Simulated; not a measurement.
## BI3: consecutive steps of a trajectory

The calculation used DFT PBEsol, scalar-relativistic, plane waves, PAW. Cutoff 420 eV, shifted (0.5, 0.5, 0.0 steps) 2×2×1 k-points, Fermi–Dirac smearing of 0.1 eV. The mesh is coarse. No spin polarisation.

16 atoms, starting at 1.04 times the perfect crystal's volume (space group P6_3/m, the cell as given, not relaxed at this level); Langevin thermostat at 1200 K (friction 0.02 fs⁻¹), fixed cell; 30 steps of 1.5 fs. The run is short and not equilibrated.

Positions in Å, velocities in 0.01 Å/fs, forces in eV/Å; dE is the potential energy from the first frame shown.

```xyz
16
Lattice="-7.0829 0.0000 0.0000 0.0000 0.0000 -7.4611 0.0000 -12.2679 0.0000" Properties=species:S:1:pos:R:3:v100:R:3:forces:R:3 pbc="T T T" time_fs=15.00 dE_eV=0.0000 T_K=1030
B    -3.5503   -2.1047   -5.5301   -0.5446   -0.4580    0.4008   -0.7716    0.5310   -0.2482
B     0.0047   -8.1230   -5.5956    1.4052   -1.4291    0.2221    0.7395   -1.9396   -0.0426
B    -7.0994   -4.1375   -1.9653    0.6895    0.1307    0.0808    0.7353    0.9882    0.3548
B    -3.6128  -10.2103   -2.0568   -0.2030    1.0555   -0.8715    1.3286    0.4365    0.7852
I    -4.5279   -3.9729   -5.5577    0.1685   -0.1022    0.2578    0.0912   -0.0299    0.0629
I    -0.9734  -10.0763   -5.6367   -0.0314    0.2729   -0.2382    0.4125    0.6171    0.0122
I    -5.9227   -5.8869   -1.8899    0.0260    0.3192   -0.1577    0.0326    0.0863   -0.0879
I    -2.3744  -11.9399   -1.8643    0.2515    0.5608   -0.0814   -0.2122    0.0532   -0.2645
I    -1.4865   -1.9031   -5.5754   -0.5983    0.2872    0.0066    0.5606   -0.0425    0.0527
I    -4.9446   -8.0468   -5.5966    0.0719    0.4329    0.3276   -0.2141   -0.0391   -0.0068
I    -6.1006   -2.1525   -1.8514    0.0226    0.2383    0.1014   -0.5065   -1.0289   -0.1407
I    -2.5019   -8.3327   -1.8216    0.3213   -0.1509    0.2671   -0.5634   -0.4817   -0.3210
I    -4.7320   -0.2963   -5.6532   -0.1833   -0.3855   -0.2835    0.1396   -0.4428    0.1004
I    -1.1083   -6.4483   -5.5612    0.0135   -0.2236    0.2978   -0.9394    1.3626    0.0135
I    -2.1005   -4.2030   -1.8823    0.2939   -0.4108   -0.0305   -0.2625   -0.0406   -0.0831
I    -5.6610  -10.2822   -1.8264   -0.0204    0.2029    0.4202   -0.5701   -0.0296   -0.1869
16
Lattice="-7.0829 0.0000 0.0000 0.0000 0.0000 -7.4611 0.0000 -12.2679 0.0000" Properties=species:S:1:pos:R:3:v100:R:3:forces:R:3 pbc="T T T" time_fs=16.50 dE_eV=-0.0322 T_K=1014
B    -3.5601   -2.1129   -5.5268   -0.7555   -0.6289    0.0395   -0.6475    0.6503   -0.2596
B     0.0251   -8.1445   -5.5941    1.2740   -1.4032   -0.0202    0.2985   -1.4407   -0.0362
B    -7.0867   -4.1361   -1.9644    0.9979    0.0658    0.0343    0.5125    1.0683    0.3504
B    -3.6177  -10.1956   -2.0690   -0.4393    0.9025   -0.7415    1.4211    0.2844    0.8376
I    -4.5255   -3.9744   -5.5536    0.1427   -0.0878    0.2915    0.0126   -0.1580    0.0648
I    -0.9733  -10.0726   -5.6399    0.0485    0.2147   -0.1885    0.4032    0.4904    0.0116
I    -5.9226   -5.8816   -1.8929   -0.0149    0.3952   -0.2353    0.1272   -0.0235   -0.0813
I    -2.3702  -11.9311   -1.8658    0.3099    0.6053   -0.1213   -0.2803    0.1131   -0.2906
I    -1.4954   -1.8992   -5.5764   -0.5961    0.2333   -0.1419    0.5536   -0.0528    0.0571
I    -4.9441   -8.0403   -5.5932   -0.0020    0.4460    0.1332   -0.0006   -0.0627   -0.0075
I    -6.1010   -2.1491   -1.8496   -0.0697    0.2059    0.1375   -0.4845   -1.0151   -0.1390
I    -2.4972   -8.3350   -1.8180    0.3113   -0.1483    0.2194   -0.5574   -0.3972   -0.3361
I    -4.7344   -0.3018   -5.6570   -0.1491   -0.3359   -0.2275    0.1016   -0.4207    0.1048
I    -1.1075   -6.4524   -5.5570    0.0895   -0.3322    0.2594   -0.7015    1.0124    0.0063
I    -2.0963   -4.2093   -1.8822    0.2577   -0.4308    0.0543   -0.1561   -0.0238   -0.0857
I    -5.6616  -10.2789   -1.8206   -0.0570    0.2381    0.3578   -0.6022   -0.0243   -0.1968
16
Lattice="-7.0829 0.0000 0.0000 0.0000 0.0000 -7.4611 0.0000 -12.2679 0.0000" Properties=species:S:1:pos:R:3:v100:R:3:forces:R:3 pbc="T T T" time_fs=18.00 dE_eV=-0.0338 T_K=1019
B    -3.5675   -2.1220   -5.5286   -0.2168   -0.5833   -0.2762   -0.5693    0.7815   -0.2546
B     0.0454   -8.1642   -5.5937    1.4030   -1.1976    0.0732   -0.1254   -1.0339   -0.0279
B    -7.0720   -4.1355   -1.9662    0.9403    0.0226   -0.2772    0.2522    1.1628    0.3556
B    -3.6231  -10.1837   -2.0792   -0.2831    0.6660   -0.6126    1.5116    0.1791    0.8829
I    -4.5235   -3.9759   -5.5495    0.1313   -0.1226    0.2491   -0.0634   -0.2888    0.0620
I    -0.9733  -10.0694   -5.6425   -0.0488    0.2109   -0.1558    0.3969    0.3747    0.0096
I    -5.9221   -5.8768   -1.8969    0.0821    0.2398   -0.3051    0.2312   -0.1465   -0.0769
I    -2.3659  -11.9221   -1.8675    0.2670    0.6059   -0.1025   -0.3365    0.1493   -0.3130
I    -1.5045   -1.8955   -5.5786   -0.6182    0.2668   -0.1620    0.5821   -0.0615    0.0566
I    -4.9443   -8.0339   -5.5916   -0.0144    0.4038    0.0849    0.2388   -0.0793   -0.0081
I    -6.1020   -2.1457   -1.8482   -0.0660    0.2566    0.0516   -0.4593   -1.0026   -0.1411
I    -2.4926   -8.3366   -1.8137    0.2960   -0.0754    0.3517   -0.5621   -0.3335   -0.3505
I    -4.7366   -0.3072   -5.6606   -0.1380   -0.3889   -0.2581    0.0712   -0.4093    0.1032
I    -1.1070   -6.4576   -5.5529   -0.0095   -0.3680    0.2789   -0.5092    0.7363   -0.0006
I    -2.0927   -4.2159   -1.8812    0.2321   -0.4538    0.0711   -0.0248   -0.0068   -0.0922
I    -5.6627  -10.2752   -1.8144   -0.0957    0.2534    0.4637   -0.6341   -0.0215   -0.2048
16
Lattice="-7.0829 0.0000 0.0000 0.0000 0.0000 -7.4611 0.0000 -12.2679 0.0000" Properties=species:S:1:pos:R:3:v100:R:3:forces:R:3 pbc="T T T" time_fs=19.50 dE_eV=-0.0268 T_K=1021
B    -3.5726   -2.1313   -5.5346   -0.4652   -0.6379   -0.5223   -0.5305    0.9063   -0.2368
B     0.0656   -8.1817   -5.5916    1.2704   -1.1110    0.2068   -0.5435   -0.6881   -0.0247
B    -7.0577   -4.1289   -1.9690    0.9575    0.8487   -0.0991    0.0438    1.1546    0.3625
B    -3.6248  -10.1757   -2.0838    0.0573    0.4019    0.0014    1.5330    0.1335    0.9114
I    -4.5217   -3.9770   -5.5464    0.1004   -0.0232    0.1716   -0.1361   -0.4222    0.0563
I    -0.9741  -10.0655   -5.6441   -0.0593    0.3171   -0.0564    0.3950    0.2702    0.0095
I    -5.9206   -5.8732   -1.9020    0.1206    0.2369   -0.3672    0.2891   -0.1948   -0.0751
I    -2.3616  -11.9137   -1.8695    0.2963    0.5096   -0.1562   -0.3645    0.1496   -0.3247
I    -1.5138   -1.8918   -5.5815   -0.6230    0.2277   -0.2168    0.6474   -0.0672    0.0520
I    -4.9442   -8.0279   -5.5901    0.0308    0.3915    0.1101    0.4892   -0.0875   -0.0068
I    -6.1018   -2.1414   -1.8480    0.0965    0.3091   -0.0251   -0.4296   -0.9679   -0.1423
I    -2.4875   -8.3372   -1.8089    0.3871    0.0041    0.2800   -0.5703   -0.2929   -0.3591
I    -4.7383   -0.3136   -5.6641   -0.0954   -0.4669   -0.1981    0.0402   -0.3918    0.0961
I    -1.1076   -6.4623   -5.5490   -0.0749   -0.2591    0.2460   -0.3373    0.5008   -0.0062
I    -2.0887   -4.2228   -1.8806    0.3017   -0.4578    0.0135    0.0958    0.0162   -0.0990
I    -5.6636  -10.2711   -1.8073   -0.0182    0.2953    0.4832   -0.6217   -0.0189   -0.2134
16
Lattice="-7.0829 0.0000 0.0000 0.0000 0.0000 -7.4611 0.0000 -12.2679 0.0000" Properties=species:S:1:pos:R:3:v100:R:3:forces:R:3 pbc="T T T" time_fs=21.00 dE_eV=-0.0267 T_K=1007
B    -3.5811   -2.1387   -5.5433   -0.6618   -0.3454   -0.6361   -0.4346    1.0054   -0.2111
B     0.0827   -8.2013   -5.5876    0.9797   -1.4783    0.3258   -0.8844   -0.3245   -0.0278
B    -7.0446   -4.1140   -1.9697    0.7711    1.1312    0.0107   -0.1050    1.0092    0.3599
B    -3.6242  -10.1708   -2.0833    0.0238    0.2565    0.0541    1.5187    0.1283    0.9180
I    -4.5211   -3.9772   -5.5439   -0.0155   -0.0040    0.1507   -0.2159   -0.5663    0.0503
I    -0.9750  -10.0605   -5.6455   -0.0643    0.3438   -0.1285    0.3693    0.1294    0.0114
I    -5.9191   -5.8690   -1.9073    0.0744    0.3299   -0.3410    0.2999   -0.1619   -0.0738
I    -2.3575  -11.9060   -1.8727    0.2591    0.5173   -0.2827   -0.3714    0.1209   -0.3252
I    -1.5238   -1.8893   -5.5849   -0.7092    0.1046   -0.2328    0.6863   -0.0738    0.0459
I    -4.9433   -8.0229   -5.5892    0.0846    0.2738    0.0130    0.6950   -0.0929   -0.0033
I    -6.1018   -2.1363   -1.8482   -0.1081    0.3791    0.0067   -0.3840   -0.8856   -0.1380
I    -2.4819   -8.3380   -1.8052    0.3534   -0.1138    0.2200   -0.5790   -0.2626   -0.3599
I    -4.7395   -0.3208   -5.6674   -0.0567   -0.4951   -0.2436   -0.0146   -0.3370    0.0839
I    -1.1088   -6.4662   -5.5459   -0.0912   -0.2549    0.1653   -0.1743    0.2806   -0.0090
I    -2.0839   -4.2296   -1.8803    0.3366   -0.4543    0.0170    0.1877    0.0472   -0.1021
I    -5.6640  -10.2677   -1.8014   -0.0411    0.1541    0.2979   -0.5938   -0.0164   -0.2191
16
Lattice="-7.0829 0.0000 0.0000 0.0000 0.0000 -7.4611 0.0000 -12.2679 0.0000" Properties=species:S:1:pos:R:3:v100:R:3:forces:R:3 pbc="T T T" time_fs=22.50 dE_eV=-0.0228 T_K=925
B    -3.5901   -2.1433   -5.5523   -0.5332   -0.2687   -0.5604   -0.3480    1.0489   -0.1863
B     0.0964   -8.2256   -5.5813    0.8312   -1.7364    0.5045   -1.1165    0.0922   -0.0396
B    -7.0339   -4.0985   -1.9694    0.6488    0.9177    0.0236   -0.2081    0.8394    0.3530
B    -3.6229  -10.1680   -2.0809    0.1541    0.1204    0.2656    1.4700    0.1430    0.9117
I    -4.5217   -3.9776   -5.5421   -0.0669   -0.0455    0.0917   -0.2790   -0.6738    0.0458
I    -0.9755  -10.0553   -5.6482    0.0031    0.3475   -0.2287    0.3040   -0.0718    0.0150
I    -5.9179   -5.8648   -1.9127    0.0860    0.2334   -0.3782    0.2990   -0.1090   -0.0721
I    -2.3542  -11.8982   -1.8777    0.1741    0.5182   -0.3732   -0.3594    0.0644   -0.3192
I    -1.5337   -1.8893   -5.5886   -0.6020   -0.1090   -0.2723    0.7229   -0.0760    0.0398
I    -4.9417   -8.0194   -5.5893    0.1331    0.1986   -0.0254    0.8394   -0.0991    0.0026
I    -6.1038   -2.1300   -1.8478   -0.1576    0.4565    0.0413   -0.3347   -0.7980   -0.1326
I    -2.4770   -8.3406   -1.8022    0.2999   -0.2256    0.1841   -0.5838   -0.2245   -0.3555
I    -4.7405   -0.3272   -5.6710   -0.0854   -0.3580   -0.2408   -0.0737   -0.2677    0.0712
I    -1.1103   -6.4702   -5.5435   -0.0985   -0.2787    0.1568   -0.0202    0.0687   -0.0073
I    -2.0783   -4.2357   -1.8803    0.4040   -0.3548   -0.0085    0.2410    0.0759   -0.1029
I    -5.6652  -10.2664   -1.7977   -0.1173    0.0186    0.2032   -0.5530   -0.0124   -0.2237
16
Lattice="-7.0829 0.0000 0.0000 0.0000 0.0000 -7.4611 0.0000 -12.2679 0.0000" Properties=species:S:1:pos:R:3:v100:R:3:forces:R:3 pbc="T T T" time_fs=24.00 dE_eV=-0.0152 T_K=912
B    -3.5992   -2.1462   -5.5617   -0.6772   -0.1219   -0.7034   -0.2633    1.0571   -0.1599
B     0.1067   -8.2515   -5.5729    0.5453   -1.6926    0.6221   -1.2374    0.5273   -0.0558
B    -7.0230   -4.0849   -1.9651    0.8026    0.8904    0.5581   -0.3170    0.6791    0.3304
B    -3.6176  -10.1647   -2.0777    0.5445    0.3185    0.1589    1.3379    0.1467    0.9012
I    -4.5234   -3.9786   -5.5405   -0.1542   -0.0856    0.1310   -0.3237   -0.7451    0.0415
I    -0.9754  -10.0501   -5.6508    0.0004    0.3467   -0.1188    0.2044   -0.3156    0.0173
I    -5.9164   -5.8614   -1.9183    0.1199    0.2134   -0.3767    0.2999   -0.0617   -0.0657
I    -2.3515  -11.8902   -1.8836    0.1920    0.5554   -0.4163   -0.3269   -0.0146   -0.3098
I    -1.5422   -1.8904   -5.5921   -0.5354   -0.0397   -0.1890    0.7373   -0.0773    0.0331
I    -4.9401   -8.0162   -5.5897    0.0733    0.2298   -0.0267    0.9292   -0.1071    0.0098
I    -6.1069   -2.1238   -1.8464   -0.2510    0.3692    0.1407   -0.2815   -0.7100   -0.1222
I    -2.4727   -8.3442   -1.8004    0.2784   -0.2617    0.0522   -0.5667   -0.1553   -0.3449
I    -4.7424   -0.3326   -5.6741   -0.1684   -0.3583   -0.1751   -0.1266   -0.2003    0.0579
I    -1.1119   -6.4737   -5.5403   -0.1233   -0.1859    0.2656    0.1107   -0.1174   -0.0014
I    -2.0729   -4.2405   -1.8808    0.3186   -0.2868   -0.0598    0.2941    0.1000   -0.0981
I    -5.6657  -10.2660   -1.7933    0.0504    0.0384    0.3821   -0.4705   -0.0057   -0.2334
```

Problem. What is the next frame? The thermostat's random kicks make it one of many possible.

Solution.
```xyz
16
Lattice="-7.0829 0.0000 0.0000 0.0000 0.0000 -7.4611 0.0000 -12.2679 0.0000" Properties=species:S:1:pos:R:3:v100:R:3:forces:R:3 pbc="T T T" time_fs=25.50 dE_eV=-0.0005 T_K=990
B    -3.6095   -2.1485   -5.5716   -0.6799   -0.1809   -0.6133   -0.1488    1.0402   -0.1309
B     0.1136   -8.2778   -5.5645    0.3677   -1.7738    0.4908   -1.2373    0.9866   -0.0668
B    -7.0107   -4.0723   -1.9585    0.8301    0.7757    0.3174   -0.4489    0.5243    0.2989
B    -3.6089  -10.1590   -2.0736    0.5974    0.4323    0.3914    1.1426    0.1228    0.8859
I    -4.5258   -3.9803   -5.5386   -0.1688   -0.1505    0.1179   -0.3563   -0.7980    0.0369
I    -0.9749  -10.0443   -5.6533    0.0747    0.4257   -0.2193    0.0644   -0.6092    0.0138
I    -5.9148   -5.8579   -1.9239    0.0963    0.2495   -0.3684    0.3125   -0.0333   -0.0565
I    -2.3501  -11.8819   -1.8898   -0.0059    0.5461   -0.4118   -0.2800   -0.1040   -0.2986
I    -1.5495   -1.8908   -5.5951   -0.4432   -0.0116   -0.2093    0.7155   -0.0834    0.0256
I    -4.9389   -8.0132   -5.5903    0.0947    0.1622   -0.0596    0.9620   -0.1177    0.0170
I    -6.1104   -2.1184   -1.8440   -0.2157    0.3490    0.1796   -0.2207   -0.6089   -0.1094
I    -2.4683   -8.3480   -1.8002    0.3000   -0.2453   -0.0314   -0.5258   -0.0516   -0.3281
I    -4.7450   -0.3386   -5.6765   -0.1713   -0.4413   -0.1458   -0.1850   -0.1213    0.0433
I    -1.1141   -6.4763   -5.5361   -0.1637   -0.1653    0.3015    0.2177   -0.2755    0.0054
I    -2.0670   -4.2456   -1.8820    0.4641   -0.4005   -0.1061    0.3505    0.1244   -0.0899
I    -5.6652  -10.2651   -1.7873    0.0247    0.0767    0.4140   -0.3624    0.0046   -0.2464
```

Cost: 1 run of about 8 core-minutes (earlier runs that led there not counted), on Arm Neoverse V1 (shared hosts).